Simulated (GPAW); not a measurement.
Crystal: NiO.

```xyz
2
Lattice="0.0000 2.0859 2.0859 2.0859 0.0000 2.0859 2.0859 2.0859 0.0000" Properties=species:S:1:pos:R:3 pbc="T T T"
Ni    0.0000    0.0000    0.0000
O     2.0859    2.0859    2.0859
```

* Program: GPAW 26.7.0
* Task: relaxation of cell and atoms
* Functional: PBEsol
* Dispersion: D3(BJ)
* Potentials or basis: PAW data sets generated in the run's folder for this functional
* Cutoff: 800 eV
* Basis: pw
* k mesh: 9 × 9 × 9
* Occupations: fermi-dirac, width 0.05 eV
* Spin: collinear spin, ferromagnetic start
* Starting moments: [1.0, 0.0] μB

At the start: pressure -7.1 GPa; volume 9.08 Å³/atom.

**Question.** Where does the relaxation end?

**Answer.** Over 4 steps the energy falls by 7.1 meV/atom and the volume is 8.78 Å³/atom (-3.2 %); space group Fm-3m (No. 225, to 0.05 Å); moment 1.06 μB per cell.

The path:
| step | energy change (eV) | largest force (eV/Å) | pressure (GPa) | volume (Å³) |
| --- | --- | --- | --- | --- |
| 1 | 0.0000 | 0.0000 | -7.09 | 18.15 |
| 2 | -0.0065 | 0.0000 | -5.48 | 18.00 |
| 3 | -0.0139 | 0.0000 | 1.00 | 17.50 |
| 4 | -0.0141 | 0.0000 | -0.01 | 17.57 |

Final structure:
```
Ni O
1.0
     0.00000    2.06337    2.06337
     2.06337    0.00000    2.06337
     2.06337    2.06337    0.00000
Ni O
1 1
Cartesian
  0.0000 0.0000 0.0000
  2.0634 2.0634 2.0634
```

Caveat: each step starts from the last one's moments, so a moment once lost doesn't come back; the stock nickel data set gives pressures a few GPa off other programs; the real-space grid changes only in steps as the cell moves; a cell with one magnetic atom can't hold antiferromagnetic order, which such compounds often take; pairwise dispersion overbinds metals, which lowers pressure and volume.

Timing: the PBEsol+D3(BJ) cell relaxation behind this (2 atoms in its input) took 1.7 min of wall time on one thread of Arm Neoverse V2. The host was shared, so the time is rough.
